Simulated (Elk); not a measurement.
Runs of Elk 11.2.3 (patched build) on CoO. Symmetry: I4/mmm, No. 139, tetragonal system. The conventional cell has a = 3.016 Å, b = 3.016 Å, c = 4.214 Å, α = 90.00°, β = 90.00°, γ = 90.00°. Co (site symmetry 4/mmm) is surrounded by 6 O at 2.11 to 2.13 Å. Around O (site symmetry 4/mmm) lie 6 Co at 2.11 to 2.13 Å. 

```tsv
level	U	double counting (1 fully localised limit, 2 around mean field)	dft+u	gap on the mesh (eV)	moment (μB)
PBEsol+U	Co d U = 6 eV	FLL	[[1, 1], [1, 2, 0.220496, 0.0]]	none	1.00
PBEsol+U	Co d U = 2 eV	FLL	[[1, 1], [1, 2, 0.073499, 0.0]]	none	(a)
PBEsol+U	Co d U = 4 eV	FLL	[[1, 1], [1, 2, 0.146997, 0.0]]	none	1.00
PBEsol	-	-	-	none	2.91
```

Alike in all rows: task density of states; potentials or basis APW+lo; spin collinear, ferromagnetic start; cell as given; k mesh 9 × 9 × 9; smearing fermi-dirac 0.05 eV; rgkmax 8.

Task: Fill in the values left out.

Result: (a) 3.00.

Caveats: no other magnetic states were tried; a cell with one magnetic atom can't hold antiferromagnetic order, which such compounds often take; some core charge leaks from the spheres; the moments came out against the seed fields (some runs); their overall sign has no meaning (some runs); semilocal functionals often make such compounds metallic where correlation or magnetic order opens a gap, which also shifts bond lengths (some runs).

A gap of «none» marks a metal or a gap under the smearing width.

Time and hardware: 4 timed runs behind this (inputs of 2 atoms) took 5.5 to 12 min of wall time each, on 2 threads of Intel Xeon Platinum 8375C (Ice Lake). Launch command: `OMP_NUM_THREADS=2 elk`. The hosts were shared, so the times are rough.
